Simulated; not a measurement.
NaB3H8: do the settings matter for the field gradients?

Cell: a Materials Project structure (computed, not necessarily an observed phase).

```cif
data_NaB3H8
_symmetry_space_group_name_H-M 'Pmmn:1'
_symmetry_Int_Tables_number 59
_cell_length_a 4.7139
_cell_length_b 8.4318
_cell_length_c 5.9841
_cell_angle_alpha 90.000
_cell_angle_beta 90.000
_cell_angle_gamma 90.000
loop_
_atom_site_label
_atom_site_type_symbol
_atom_site_symmetry_multiplicity
_atom_site_Wyckoff_symbol
_atom_site_fract_x
_atom_site_fract_y
_atom_site_fract_z
Na Na 2 a 0.5000 0.5000 0.9498
B3 B 2 b 0.0000 0.5000 0.4898
B5 B 4 e 0.5000 0.8944 0.7676
H9 H 4 e 0.5000 0.8346 0.5730
H13 H 4 f 0.7823 0.5000 0.5976
H17 H 8 g 0.2158 0.6628 0.1565
```

One atom of each set is listed.

Reference run. The numbers come from a DFT calculation (PBE, plane waves and PAW, scalar-relativistic, 420 eV cutoff, Γ-centred 7×4×6 k-points, Fermi–Dirac smearing 0.05 eV).

Question: The input is changed as follows: `scf.lower_state_search`: not typed → off. What happens to V_zz (10²¹ V/m²) and η?

Answer: 

| site | V_zz reference | η reference | V_zz changed | η changed |
| --- | --- | --- | --- | --- |
| Na | -0.27 | 0.47 | -0.27 | 0.47 |
| B3 | 1.91 | 0.68 | 1.91 | 0.68 |
| B5 | 0.97 | 0.34 | 0.97 | 0.34 |
| H9 | 1.20 | 0.81 | 1.20 | 0.81 |
| H13 | 1.96 | 0.02 | 1.96 | 0.02 |
| H17 | 1.88 | 0.04 | 1.88 | 0.04 |

All printed values agree. Mixing, solver and start steer the path to self-consistency, not the state that is reached here. SCF iterations: 6 and 6.

Time and hardware: of two timed runs behind this (inputs of 24 atoms), the shorter took 35 s of wall time and the longer 36 s, on one thread of Arm Neoverse V2. Launch command: `dft run input.yaml --threads 1 --pin off --max-ram 2560MiB --backend cpu --events-out ev --progress --plain --runs-dir out`. The hosts were shared with other jobs. The program was a development build.
